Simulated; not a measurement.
Theory: DFT PBE, scalar-relativistic, plane waves, PAW. Settings: cutoff 420 eV, Γ-centred meshes spaced at most about 0.3 Å⁻¹ (2π included), Gaussian smearing. No spin polarisation.

Temperature and zero-point effects are left out.

Two relaxed structures of Li3AlH6:

1.

```xyz
10
Lattice="2.3892 1.3794 4.2943 -2.3892 1.3794 4.2943 0.0000 -2.7588 4.2943" Properties=species:S:1:pos:R:3 pbc="T T T"
Li    0.0000    0.0000   10.1607
Li    0.0000    0.0000    3.8203
Li    0.0000    0.0000    6.5515
Al    0.0000    0.0000   12.7976
H     1.6717   -0.2127    7.3844
H     0.9138    1.2208    5.1248
H    -1.5142    0.1810    5.1248
H    -0.6516    1.5541    7.3844
H     0.6003   -1.4018    5.1248
H    -1.0201   -1.3414    7.3844
```

2.

```xyz
20
Lattice="4.0080 2.3140 3.1524 -4.0080 2.3140 3.1524 0.0000 -4.6280 3.1524" Properties=species:S:1:pos:R:3 pbc="T T T"
Li    0.7266    2.7650    4.3404
Li   -2.7579   -0.7532    4.3404
Li   -0.7266   -2.7650    5.1169
Li    2.7579    0.7532    5.1169
Li    2.0312   -2.0118    4.3404
Li   -2.0312    2.0118    5.1169
Al    0.0000    0.0000    4.7286
Al    0.0000    0.0000    0.0000
H    -3.4535    1.0419    4.2124
H     3.4535   -1.0419    5.2448
H    -0.8940   -1.1725    3.7875
H     1.4624   -0.1880    3.7875
H    -0.5684    1.3604    3.7875
H     0.8940    1.1725    5.6698
H    -1.4624    0.1880    5.6698
H     0.5684   -1.3604    5.6698
H    -0.8245    3.5118    5.2448
H     2.6291    2.4699    4.2124
H     0.8245   -3.5118    4.2124
H    -2.6291   -2.4699    5.2448
```

Question: Which is lower in energy, and by how much?

Answer: Cell 2 is lower, by 4 meV/atom. Cell 1 has space group R3 (No. 146), 8.5 Å³/atom and a gap of 3.83 eV on its mesh; cell 2 has space group R-3 (No. 148), 8.8 Å³/atom and a gap of 3.59 eV. Counting H atoms around Al and Li (those within 1.25 times the shortest such distance or 1.15 times the sum of covalent radii; a plus sign parts nearer from farther groups; a slash parts the counts of unlike sites), cell 1 has Li 3+3/6, Al 6 and cell 2 has Li 6, Al 6. The lower one is the more open, so pressure narrows the difference. Origin: cell 1, invented, then shaken at random and relaxed again; cell 2, reached from a Materials Project cell. Checks on cell 1: no imaginary mode at Γ (other wave vectors untested).

Kohn–Sham gaps at this level usually fall short of measured ones. With hydrogen, zero-point motion can shift such differences by 10 meV/atom or more.
